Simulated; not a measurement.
The cell is CsO3I (from a published structure); cell and atoms were relaxed with r2SCAN. Space group R3m (No. 160), trigonal; conventional cell a = 6.629 Å, c = 8.121 Å, 20.60 Å³ an atom. Cs has 12 O at 3.22–3.47 Å; I has 3 O at 1.81 Å; O has 1 I at 1.81 Å and 4 Cs at 3.22–3.47 Å.

```cif
data_structure
_symmetry_space_group_name_H-M 'R3m:H'
_symmetry_Int_Tables_number 160
_cell_length_a 6.6290
_cell_length_b 6.6290
_cell_length_c 8.1206
_cell_angle_alpha 90.000
_cell_angle_beta 90.000
_cell_angle_gamma 120.000
_cell_volume 309.04
loop_
_atom_site_label
_atom_site_type_symbol
_atom_site_symmetry_multiplicity
_atom_site_Wyckoff_symbol
_atom_site_fract_x
_atom_site_fract_y
_atom_site_fract_z
_atom_site_occupancy
Cs1 Cs 3 a 0.00000 0.00000 0.30356 1
I1 I 3 a 0.00000 0.00000 0.78616 1
O1 O 9 b 0.13991 0.86009 0.68249 1
```

The questions ask for values computed with a PAW code on this geometry. Computed at 0 K without zero-point motion; no magnetic order is allowed.

Given (6×6×6 mesh): With r2SCAN the gap is 3.50 eV and direct, at T.

(1) Estimate the gap with PBE+SOC on 6×6×6.

(2) How does the gap change from r2SCAN to Hartree-Fock (4×4×4)?

(3) Order these levels by the gap that they give, smallest first.
A. LDA
B. r2SCAN
C. PBE
D. PBE0
E. DDH-PBE0
F. Hartree-Fock
G. HSE06

(4) What are ε∞ and the Born charges with PBE?

(5) Relaxed again with PBEsol, is the cell stable at the zone centre, and where do its optical modes lie?

(6) What do these levels agree on?

Answers

(1) The PBE+SOC gap is direct at T: 2.98 eV. Spin-orbit coupling itself accounts for -0.18 eV. The gap differs by -0.52 eV from r2SCAN's.

(2) The Hartree-Fock gap is direct at T: 11.36 eV. The gap differs by +7.86 eV from r2SCAN's.

(3) A (3.07 eV), C (3.16 eV), B (3.50 eV), G (4.30 eV), D (5.03 eV), E (5.40 eV), F (11.36 eV).

(4) The electronic dielectric tensor ε∞ is 3.50 along x and y, 3.06 along z. Born charges, averaged over directions: Cs +1.37, I +3.26, O -1.54 e. The program notes that the ground state's band table doesn't vouch for all the bands that the response reads.

(5) The zone-centre optical frequencies run from 78 to 728 cm⁻¹, none imaginary (the rest of the zone wasn't tested). With the long-range field the highest mode reaches 772 cm⁻¹. By the program's warning the force constants, and with them frequencies and ε⁰, aren't converged on this mesh.

(6) Taking G0W0@PBE (307 empty bands, 120 eV, 4×4×4), 5.00 eV, as the yardstick (a computed one, not at the basis limit), PBE0 comes nearest, +0.03 eV off. The others: DDH-PBE0 +0.40, HSE06 -0.70, r2SCAN -1.50, PBE -1.84, LDA -1.93, Hartree-Fock +6.36 eV. The yardstick's own error is a tenth of an eV or more. r2SCAN covers 30 % of the step from PBE to HSE06. Spin-orbit coupling moves the least or the direct gap by up to 0.18 eV, so it has to be included where a tenth of an eV counts. All these functionals give a gap of the same kind, direct.

Only the levels marked +SOC include spin-orbit coupling.

The meshes of the hybrids are coarse, so their gaps aren't converged to the digits shown.
